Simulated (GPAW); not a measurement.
Runs of GPAW 26.7.0 on AlAs. It takes space group F-43m (No. 216, cubic). The conventional cell has a = 5.661 Å, b = 5.661 Å, c = 5.661 Å, α = 90.00°, β = 90.00°, γ = 90.00°. As (site symmetry -43m) has 4 Al at 2.45 Å as nearest neighbours. Al (site symmetry -43m) is surrounded by 4 As at 2.45 Å. 

| task | level | potentials or basis | spin | cutoff (eV) | band path | band points | spin axis theta (degrees) | spin axis phi (degrees) | eigensolver | grid spacing | gap on the mesh (eV) | pressure (GPa) | V0 of scaled cells (Å³/atom) | B0 (GPa) |
| --- | --- | --- | --- | --- | --- | --- | --- | --- | --- | --- | --- | --- | --- | --- |
| band structure | M06-L | GPAW PAW data sets (gpaw-data 1.2.1), pw | SOC, no magnetisation | 600 | GXWKGLUWLK,UX | 80 | 54.7 | 45 | - | - | 1.38 | (c) | - | - |
| band structure | WC | PAW data sets generated in the run's folder for this functional, pw | SOC, no magnetisation | 600 | GXWKGLUWLK,UX | 60 | 0 | 0 | - | - | (b) | 0.8 | - | - |
| equation of state | OLYP+D4 | PAW data sets generated in the run's folder for this functional, pw | off | 600 | - | - | - | - | davidson | - | - | - | 21.93 | (a) |
| equation of state | optB88-vdW | GPAW PAW data sets (gpaw-data 1.2.1), pw | off | 600 | - | - | - | - | - | - | - | - | 23.56 | 67 |
| equation of state | LDA | PAW data sets generated in the run's folder for this functional, pw | off | 600 | - | - | - | - | - | - | - | - | 22.38 | 76 |
| band structure | PBE | GPAW PAW data sets (gpaw-data 1.2.1), fd | off | - | GXWKGLUWLK,UX | 100 | - | - | - | 0.2 Å | 1.43 | - | - | - |
| band structure | MS2 | GPAW PAW data sets (gpaw-data 1.2.1), pw | SOC, no magnetisation | 600 | GXWKGLUWLK,UX | 60 | 90 | 45 | - | - | 1.68 | 1.0 | - | - |

Alike in all rows: cell as given; k mesh 8 × 8 × 8; smearing fermi-dirac 0.05 eV.

**Question.** Estimate the missing entries.

**Answer.** (a) 80; (b) 1.21; (c) 1.6.

Caveats: spin-orbit coupling was added after a scalar SCF, so levels and gaps hold it while energy, forces, pressure and moments don't (some runs); this program's spin-orbit splittings come out too wide for heavy elements (some runs); the PAW data sets were made with another functional, which shifts forces and pressure a little (some runs).

A k mesh can miss the band edges, and rows without SOC leave out spin-orbit coupling on As.

Wall times with 2 atoms in the input: WC band structure, 15 s; LDA equation of state, 35 s; OLYP+D4 equation of state, 38 s; optB88-vdW equation of state, 41 s; MS2 band structure, 43 s; PBE band structure, 47 s; M06-L band structure, 69 s. They ran on one thread of Intel Xeon 6975P-C (Granite Rapids). Each time covers all that its run computed. The hosts were shared, so the times are rough.
